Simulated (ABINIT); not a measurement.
# MgB2 in ABINIT: the effect of target pressure

Crystal: MgB2.

```
CELL_PARAMETERS angstrom
3.08500 0.00000 0.00000
-1.54250 2.67169 0.00000
0.00000 0.00000 3.52300
ATOMIC_POSITIONS crystal
Mg 0.00000 0.00000 0.00000
B 0.66667 0.33333 0.50000
B 0.33333 0.66667 0.50000
```

Alike in all runs:

```yaml
Program: ABINIT 10.8.3 (patched build)
Task: relaxation of cell and atoms
Functional: PBE
Potentials_or_basis: JTH PAW PBE v2.0
Cutoff: 517 eV
k_mesh: 10 × 10 × 8
Occupations: fermi-dirac, width 0.05 eV
Spin: no spin polarisation
```

Each run relaxes the cell or the atoms first.

```csv
target pressure,relaxed volume (Å³/atom)
0 GPa,?
5 GPa,9.31
10 GPa,9.04
20 GPa,8.59
30 GPa,8.22
```

Task: What does the run with target pressure 0 GPa give?

Result: Relaxed volume 9.63 Å³/atom.

Worked out: In Murnaghan's law V^(-B') rises as a straight line in P. The other rows fit best with B' = 3.3, V0 = 9.62 Å³/atom and B0 = 146 GPa, which gives 9.62 Å³/atom at 0 GPa, against the run's 9.63.

Caveats: the atomic spheres overlap; the volume moved by over 15 % (some runs).

Timing: 5 timed runs behind this (PBE cell relaxation; inputs of 3 atoms) needed 47 s to 1.8 min of wall time each (median 92 s), on one thread of Arm Neoverse V2. Launch command: `abinit run.abi > log 2>&1`. The hosts were shared, so the times are rough.
